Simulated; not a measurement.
Relaxed bulk Ta₂Si, space group I4/mcm (No. 140):

```
CELL_PARAMETERS angstrom
-3.09633 3.09633 2.54126
3.09633 -3.09633 2.54126
3.09633 3.09633 -2.54126
ATOMIC_POSITIONS crystal
Si 0.25000 0.25000 0.00000
Si 0.75000 0.75000 0.00000
Ta 0.66332 0.83668 0.50000
Ta 0.83668 0.33668 0.17337
Ta 0.33668 0.16332 0.50000
Ta 0.16332 0.66332 0.82663
```

Miller indices refer to the conventional cell of I4/mcm (No. 140), a = 6.193 Å, b = 6.193 Å, c = 5.083 Å, α = 90.00°, β = 90.00°, γ = 90.00°.

Consider the (001) slab of 9 planes, 10.2 Å thick with 15 Å of vacuum as cut; outer planes Si (top) and Si (bottom), all atoms relaxed.

These are results of DFT PBE, scalar-relativistic, plane waves, PAW, not measurements. Plane waves to 420 eV, a k mesh through Γ of 6×6×1 on the computed 26-atom cell and Gaussian smearing (0.10 eV); no spin polarisation. The cell repeats along c with a dipole correction in the vacuum.

The slab isn't stoichiometric (Ta8Si5), so its surface energy depends on the chemical potentials; it is given with the excess atoms taken from the elements' standard states. Read from the bulk's Fermi level, the relaxed top face's work function is 4.23 eV: the slab is thin for this quantity.

Q: Predict the surface energy in the limit rich in the excess atoms' elements.

A: 1.91 J/m².

Q: Estimate the work function.

A: 4.51 eV.

Q: The top two planes lie 1.271 Å apart in the bulk. How does relaxation change this?

A: The spacing becomes 1.221 Å (-3.9 %).

Spin-orbit coupling is left out, which matters for the bands of heavy elements. Ta2Si comes from a database of computed cells and wasn't matched to a measured crystal.

The Si-terminated face contracts modestly, with the outer spacing shrinking by 3.9 %. Cutting the crystal here removes the Ta neighbours above each surface Si atom and interrupts the Si chains along c. The remaining Si–Ta back bonds probably strengthen in response, drawing the Si plane inward, helped by the smoothing of the metallic charge at the surface.

The 1.91 J/m² belongs to a face with excess Si in equilibrium with elemental Si. Since the Ta–Si system contains silicides richer in Si, Ta₂Si would be expected to convert to them before that limit is reached. At the lower Si chemical potentials where it can persist, this termination costs more, so the value is best read as a lower bound for this face.

The work functions of 4.51 and 4.23 eV differ in their Fermi-level reference, not in the surface dipole, so their spread says nothing about surface chemistry. Without a Ta-terminated counterpart, the preferred (001) termination remains open.

Wall-clock times, where recorded: PBE cell relaxation (6 atoms), 18 s; PBE single point (2 runs, 6 to 26 atoms), 3.9 to 35 s each; PBE relaxation (26 atoms), 2.3 min. They ran on 8 threads of Arm Neoverse V2. Launch command: `dft run input.yaml --threads 8 --pin off --max-ram 15360MiB --backend cpu --events-out ev --progress --plain --runs-dir out`. This isn't a like-for-like benchmark. The hosts were shared with other jobs. The program was a development build.
